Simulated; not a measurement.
The cell is LaInO₃ (Pnma) from a database of computed structures; cell and atoms were relaxed with r2SCAN. Space group Pnma (No. 62), orthorhombic; conventional cell a = 5.950 Å, b = 8.250 Å, c = 5.735 Å, 14.08 Å³ an atom. La has 6 O at 2.38–2.72 Å; In has 6 O at 2.16–2.18 Å; O has 2 In at 2.18 Å and 2 La at 2.38–2.50 Å; O has 2 In at 2.16–2.17 Å and 2 La at 2.40–2.72 Å.

```
CELL_PARAMETERS angstrom
5.95009 0.00000 0.00000
0.00000 8.24983 0.00000
0.00000 0.00000 5.73502
ATOMIC_POSITIONS crystal
La 0.94664 0.25000 0.01547
La 0.55336 0.75000 0.51547
La 0.44664 0.25000 0.48453
La 0.05336 0.75000 0.98453
In 0.00000 0.00000 0.50000
In 0.50000 0.00000 0.00000
In 0.50000 0.50000 0.00000
In 0.00000 0.50000 0.50000
O 0.04484 0.25000 0.61291
O 0.45516 0.75000 0.11291
O 0.54484 0.25000 0.88709
O 0.95516 0.75000 0.38709
O 0.19830 0.05973 0.19601
O 0.30170 0.94027 0.69601
O 0.69830 0.44027 0.30399
O 0.80170 0.55973 0.80399
O 0.80170 0.94027 0.80399
O 0.69830 0.05973 0.30399
O 0.30170 0.55973 0.69601
O 0.19830 0.44027 0.19601
```

4 runs of the program on this cell differ in the functional (and in the settings that go with it). Levels are in eV from each run's valence top; v1 is the last filled band, c1 the first empty one.

Run A, mean stress -1.1 GPa (compression positive):

| point | v5 | v3 | v1 | c1 | c2 | c3 |
| --- | --- | --- | --- | --- | --- | --- |
| Γ | -0.57 | -0.31 | 0.00 | 4.31 | 6.61 | 6.65 |
| X | -0.68 | -0.50 | -0.33 | 6.08 | 6.08 | 7.16 |
| S | -0.86 | -0.50 | -0.50 | 6.53 | 6.53 | 6.53 |

Run B, mean stress +3.8 GPa (compression positive):

| point | v5 | v3 | v1 | c1 | c2 | c3 |
| --- | --- | --- | --- | --- | --- | --- |
| Γ | -0.43 | -0.30 | 0.00 | 2.92 | 4.71 | 4.73 |
| X | -0.56 | -0.35 | -0.24 | 4.40 | 4.40 | 4.74 |
| S | -0.73 | -0.37 | -0.37 | 4.69 | 4.69 | 4.69 |

Run C, mean stress -1.1 GPa (compression positive):

| point | v5 | v3 | v1 | c1 | c2 | c3 |
| --- | --- | --- | --- | --- | --- | --- |
| Γ | -0.57 | -0.31 | 0.00 | 5.03 | 7.36 | 7.40 |
| X | -0.68 | -0.51 | -0.33 | 6.83 | 6.83 | 7.92 |
| S | -0.87 | -0.51 | -0.51 | 7.28 | 7.28 | 7.28 |

Run D, mean stress 0.0 GPa (compression positive):

| point | v5 | v3 | v1 | c1 | c2 | c3 |
| --- | --- | --- | --- | --- | --- | --- |
| Γ | -0.47 | -0.30 | 0.00 | 3.50 | 5.32 | 5.37 |
| X | -0.58 | -0.38 | -0.26 | 5.01 | 5.01 | 5.36 |
| S | -0.76 | -0.40 | -0.40 | 5.32 | 5.32 | 5.32 |

Task: Match the runs to PBE, r2SCAN, HSE06, PBE0.

Result: A is HSE06, B is PBE, C is PBE0, D is r2SCAN. In order of the gap: PBE 2.92, r2SCAN 3.50, HSE06 4.31, PBE0 5.03 eV. The stress vanishes for r2SCAN, which relaxed the cell.

(Simulation; spin polarisation is off.)

Spin-orbit coupling is left out, which matters wherever the heavy atoms make up the band edges.

The stress of a hybrid is loosely converged in these runs.

The meshes of the hybrids are coarse, so their gaps aren't converged to the digits shown.

Wall times with 20 atoms in the input: r2SCAN single point, 15 s; PBE band structure, 24 s; PBE relaxation, 32 s; r2SCAN relaxation, 49 s; PBE0 single point, 3.4 min; HSE06 single point, 4.5 min. They ran on one NVIDIA H100 GPU, with 2 threads of AMD EPYC 7R13 (Zen 3). The times give a sense of scale, and aren't a controlled comparison. The hosts were shared with other jobs. The program was a development build.
